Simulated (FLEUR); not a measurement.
# MnPt (P4/mmm) in FLEUR: single point with PBEsol

Aim: the single point of MnPt with PBEsol.

Program: FLEUR MaX-R8.1 (later development tree). These are calculated values, not measurements. Logs are shortened: lines on timing, memory, paths and dates and some standing lists are left out, and cuts for length are marked.

### 1 The structure

It takes space group P4/mmm (No. 123, tetragonal). The conventional cell has a = 2.830 Å, b = 2.830 Å, c = 3.660 Å, α = 90.00°, β = 90.00°, γ = 90.00°. Around Pt (site symmetry 4/mmm) lie 8 Mn at 2.71 Å and 4 Pt at 2.83 Å. Around Mn (site symmetry 4/mmm) lie 8 Pt at 2.71 Å and 4 Mn at 2.83 Å.

### 2 Single point, PBEsol, collinear spin, ferromagnetic start

inp.xml

```xml
<?xml version="1.0" encoding="UTF-8" standalone="no"?>
<fleurInput fleurInputVersion="0.39">
   <comment>
      MnPt                                                                                                
   </comment>
   <calculationSetup>
      <cutoffs Kmax="4.88" Gmax="15.1" GmaxXC="15.1" numbands="0"/>
      <scfLoop itmax="60" minDistance="0.00001" maxIterBroyd="15" imix="Anderson" alpha="0.05" precondParam="0.0" spinf="2.0" sdNocoIR="T"/>
      <coreElectrons ctail="T" frcor="F" kcrel="0" coretail_lmax="0"/>
      <xcFunctional name="PBEs" relativisticCorrections="F"/>
      <magnetism jspins="2"/>
      <soc l_soc="F" theta="0.0" phi="0.0" spav="F"/>
      <expertModes spex="0" secvar="F"/>
      <geometryOptimization l_f="T" forcealpha="1.0" forcemix="BFGS" epsdisp="0.0005" epsforce="0.0002"/>
      <ldaU l_linMix="F" mixParam="0.05" spinf="1.0"/>
   </calculationSetup>
   <cell>
      <bzIntegration valenceElectrons="33.0" mode="hist" fermiSmearingEnergy="0.00183747">
         <kPointListSelection listName="default-1"/>
         <!-- k-points included here -->
         <xi:include xmlns:xi="http://www.w3.org/2001/XInclude" href="kpts.xml"> </xi:include>
      </bzIntegration>
      <!-- symmetry operations included here -->
      <xi:include xmlns:xi="http://www.w3.org/2001/XInclude" href="sym.xml"> </xi:include>
      <bulkLattice scale="1.0">
         <bravaisMatrix>
            <row-1>    5.3479249326179996     0.0000000000000000     0.0000000000000000</row-1>
            <row-2>    0.0000000000000000     5.3479249326179996     0.0000000000000000</row-2>
            <row-3>    0.0000000000000000     0.0000000000000000     6.9163976160359999</row-3>
         </bravaisMatrix>
      </bulkLattice>
   </cell>
   <atomSpecies>
      <species name="Platinum (Pt)" element="Pt" atomicNumber="78">
         <mtSphere radius="2.4" gridPoints="819" logIncrement="0.016"/>
         <atomicCutoffs lmax="10" lnonsphr="10"/>
         <electronConfig flipSpins="F">
            <coreConfig>(1s1/2) (2s1/2) (2p1/2) (2p3/2) (3s1/2) (3p1/2) (3p3/2) (4s1/2) (3d3/2) (3d5/2) (4p1/2) (4p3/2) (4d3/2) (4d5/2) (4f5/2) (4f7/2)</coreConfig>
            <valenceConfig>(5s1/2) (5p1/2) (5p3/2) (6s1/2) (5d3/2) (5d5/2)</valenceConfig>
            <stateOccupation state="(6s1/2)" spinUp="0.500000" spinDown="0.500000"/>
            <stateOccupation state="(5d3/2)" spinUp="1.800000" spinDown="1.800000"/>
            <stateOccupation state="(5d5/2)" spinUp="2.700000" spinDown="2.700000"/>
         </electronConfig>
         <energyParameters s="6" p="6" d="5" f="5"/>
         <lo type="SCLO" l="0" n="5" eDeriv="0"/>
         <lo type="SCLO" l="1" n="5" eDeriv="0"/>
         <lo type="SCLO" l="1" n="5" eDeriv="1"/>
         <lo type="SCLO" l="2" n="5" eDeriv="2"/>
         <lo type="SCLO" l="3" n="5" eDeriv="2"/>
      </species>
      <species name="Manganese 4.000" element="Mn" atomicNumber="25">
         <mtSphere radius="2.01" gridPoints="685" logIncrement="0.018"/>
         <atomicCutoffs lmax="8" lnonsphr="8"/>
         <electronConfig flipSpins="F">
            <coreConfig>(1s1/2) (2s1/2) (2p1/2) (2p3/2)</coreConfig>
            <valenceConfig>(3s1/2) (3p1/2) (3p3/2) (4s1/2) (3d3/2) (3d5/2)</valenceConfig>
            <stateOccupation state="(3d3/2)" spinUp="1.5" spinDown="0.5"/>
            <stateOccupation state="(3d5/2)" spinUp="3.0" spinDown="0.0"/>
         </electronConfig>
         <energyParameters s="4" p="4" d="3" f="4"/>
         <lo type="SCLO" l="0" n="3" eDeriv="0"/>
         <lo type="SCLO" l="1" n="3" eDeriv="0"/>
         <lo type="SCLO" l="1" n="3" eDeriv="1"/>
         <lo type="SCLO" l="2" n="3" eDeriv="2"/>
         <lo type="SCLO" l="3" n="4" eDeriv="2"/>
      </species>
   </atomSpecies>
   <atomGroups>
      <atomGroup species="Platinum (Pt)">
         <relPos label="                   1">1.000/2.000 1.000/2.000 1.000/2.000</relPos>
         <force calculate="T" relaxXYZ="TTT"/>
      </atomGroup>
      <atomGroup species="Manganese 4.000">
         <relPos label="                   2">.0000000000 .0000000000 .0000000000</relPos>
         <force calculate="T" relaxXYZ="TTT"/>
      </atomGroup>
   </atomGroups>
   <output dos="F" band="F" slice="F">
      <checks vchk="F" cdinf="F"/>
      <bandDOS minEnergy="-.5*Htr" maxEnergy="0.5*Htr" sigma="0.015" storeEVData="T"/>
      <vacuumDOS vacdos="F" integ="F" star="F" nstars="0" locx1="0.0" locy1="0.0" locx2="0.0" locy2="0.0" nstm="0" tworkf="0.0"/>
      <unfoldingBand unfoldBand="F" supercellX="1" supercellY="1" supercellZ="1"/>
      <plotting iplot="0" polar="F">
         <plot TwoD="T" vec1="  1.0  0.0  0.0" vec2="  0.0  1.0  0.0" vec3="  0.0  0.0  1.0" zero="  0.0  0.0  0.0" file="plot"/>
      </plotting>
      <chargeDensitySlicing numkpt="0" minEigenval="0.0" maxEigenval="0.0" nnne="0" pallst="F"/>
      <specialOutput eonly="F"/>
      <moessbauerParams electricFieldGradient="T" isomerShift="T" coreHyperfine="T" valenceHyperfine="T"/>
      <magneticCircularDichroism mcd="F" energyLo="-10.0" energyUp="0.0"/>
   </output>
  <!-- We include the file relax.xml here to enable relaxations (see documentation) -->
  <xi:include xmlns:xi="http://www.w3.org/2001/XInclude" href="relax.xml"> <xi:fallback/> </xi:include>
</fleurInput>
```

crystal.txt

```
MnPt
&input cartesian=F /
2.8300000000  0.0000000000  0.0000000000
0.0000000000  2.8300000000  0.0000000000
0.0000000000  0.0000000000  3.6600000000
1.8897261246
1.0 1.0 1.0

2
78 0.5000000000  0.5000000000  0.5000000000
25 0.0000000000  0.0000000000  0.0000000000 : 4.000

&kpt div1=9 div2=9 div3=7 gamma=T /
```

Potentials or basis: all-electron, FLAPW.

On the command line:

```sh
> inpgen -f crystal.txt -profile fastHighL
> # inp.xml edited to the form shown
> fleur_MPI
```

What it wrote:

```text
Welcome to FLEUR        (www.flapw.de)
      MaX-Release 8.1          (www.max-centre.eu)

 ========== k-point set info ==========
 Selected k-point list: default-1
 k-point list type: mesh
 9 x 9 x 7
 Number of k points: 60

 ------------Calculation Setup---------------------------
 Number of MPI-tasks      :            1
 Number of PE/node        :            1
 Number of OMP-threads    :            1
 Most efficient MPI parallelization for:
           1           2           3           4           5           6          10          12          15          20          30          60
 Additional eigenvalue parallelization possible
 Number of basis functions:          470
 Approximate size of matrices (H+S) per k-point:         0.003 GB
 --------------------------------------------------------
 Iteration:     1   Distance:      26.03994054 me/bohr^3
 Iteration:     2   Distance:      15.72566969 me/bohr^3
 Iteration:     3   Distance:      10.16444704 me/bohr^3
 Iteration:     4   Distance:       6.83417162 me/bohr^3
 Iteration:     5   Distance:       4.28997819 me/bohr^3
 Iteration:     6   Distance:       3.84954205 me/bohr^3
 Iteration:     7   Distance:       1.32481654 me/bohr^3
 Iteration:     8   Distance:       1.00624354 me/bohr^3
 Iteration:     9   Distance:       0.33784174 me/bohr^3
 Iteration:    10   Distance:       0.24879885 me/bohr^3
[... 5 lines left out ...]
 Iteration:    16   Distance:       0.00471021 me/bohr^3
 Iteration:    17   Distance:       0.00420771 me/bohr^3
 Iteration:    18   Distance:       0.00185085 me/bohr^3
 Iteration:    19   Distance:       0.00075908 me/bohr^3
 Iteration:    20   Distance:       0.00040283 me/bohr^3
 Iteration:    21   Distance:       0.00018680 me/bohr^3
 Iteration:    22   Distance:       0.00011613 me/bohr^3
 Iteration:    23   Distance:       0.00002692 me/bohr^3
 Iteration:    24   Distance:       0.00002376 me/bohr^3
 Iteration:    25   Distance:       0.00000637 me/bohr^3

 ********************************************************************
 Run finished successfully
 Stop message:
   Structural relaxation: Done
 ********************************************************************
```

Wall time 8.1 min (1 thread of Arm Neoverse V1, shared host); peak memory 0.1 GiB.

What came out:

```yaml
Free_energy: -533320.1945 eV
Band_gap_on_the_k_mesh: none (metal or under the smearing width)
Net_moment: 4.14 μB per cell
Site_moments: Pt +0.35; Mn +3.53 μB
Valence_electrons_inside_the_program's_atomic_spheres: Pt 16.18; Mn 12.86 (radii Pt 2.4, Mn 2.01 bohr)
```

Levels at points of the mesh, in eV from the Fermi level:
Spin up:
```
           k point  band 15  band 16  band 17  band 18  band 19  band 20  band 21  band 22  band 23  band 24
(0.00, 0.00, 0.00)    -1.97    -1.31    -0.41    -0.08    -0.08     2.83    10.25    10.38    10.38    16.39
```
Spin down:
```csv
k point,band 10,band 11,band 12,band 13,band 14,band 15,band 16,band 17,band 18,band 19
"(0.00, 0.00, 0.00)",-5.35,-5.34,-2.32,-2.32,-1.05,0.44,1.64,2.53,2.64,2.64
```

Core levels (eV from the Fermi level):
```csv
atom,levels
1 Pt,"1s1/2 -78284.6, 2s1/2 -13739.8, 2p1/2 -13168.1, 2p3/2 -11439.8, 3s1/2 -3224.7, 3p1/2 -2968.3, 3p3/2 -2588.4, 4s1/2 -690.3, 3d3/2 -2161.8, 3d5/2 -2079.9, 4p1/2 -581.6, 4p3/2 -491.0, 4d3/2 -313.1, 4d5/2 -296.3, 4f5/2 -69.0, 4f7/2 -65.5"
2 Mn,"1s1/2 -6414.4, 2s1/2 -736.7, 2p1/2 -630.1, 2p3/2 -619.8"
```
